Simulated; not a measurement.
# Pressure against volume: TlF

```
Tl F
1.0
     3.78283    0.00000    0.00000
     0.00000    3.78283    0.00000
     0.00000    0.00000    6.12312
Tl F
2 2
Direct
  0.50000 0.00000 0.25390
  0.00000 0.50000 0.74610
  0.50000 0.00000 0.85740
  0.00000 0.50000 0.14260
```

The geometry is COD entry 1520825, unchecked; take it as a test cell.

No spin–orbit coupling, which matters for the heavy atoms here.

All numbers are computed: DFT, LDA, all-electron LAPW, scalar-relativistic; DFT, LDA, PAW with the program's default frozen-core files, scalar-relativistic.

For LAPW: a Γ-centred 7×7×5 k mesh, Fermi–Dirac smearing of 0.03 eV, basis error target 0.5 meV/atom, no spin polarisation. PAW takes a cutoff of 420 eV at this cell (files made with PBE, cores remade for this functional). The runs share mesh, smearing and spin set-up. Plane-wave (PAW) pressures include the program's estimate of the Pulay term.

The cell above is scaled evenly, with fractional coordinates and shape held.

| V/V(cell) | V (Å³/atom) | P, LAPW (GPa) | P, PAW (GPa) | gap on the k mesh, LAPW (eV) |
| --- | --- | --- | --- | --- |
| 0.9400 | 20.591 | -1.75 | -1.75 | 2.75 |
| 0.9600 | 21.029 | -2.58 | -2.58 | 2.79 |
| 0.9800 | 21.467 | -3.31 | -3.31 | 2.83 |
| 0.9900 | 21.686 | -3.64 | -3.63 | 2.85 |
| 1.0000 | 21.905 | -3.94 | -3.94 | 2.87 |
| 1.0100 | 22.124 | -4.23 | -4.22 | 2.89 |
| 1.0200 | 22.343 | -4.49 | -4.49 | 2.91 |
| 1.0400 | 22.781 | -4.97 | -4.97 | 2.94 |
| 1.0600 | 23.219 | -5.39 | -5.38 | 2.97 |

Timing: 18 timed runs behind this (inputs of 4 atoms) took 1.8 s to 2.3 min of wall time each (median 24 s), on one thread of AMD EPYC 9R45 (Zen 5) or Arm Neoverse V1. Launch command: `dft run input.yaml --threads 1 --pin off --max-ram 4096MiB --backend cpu --events-out ev --progress --plain --runs-dir out`. The hosts were shared, so the times are rough. The program was a development build.
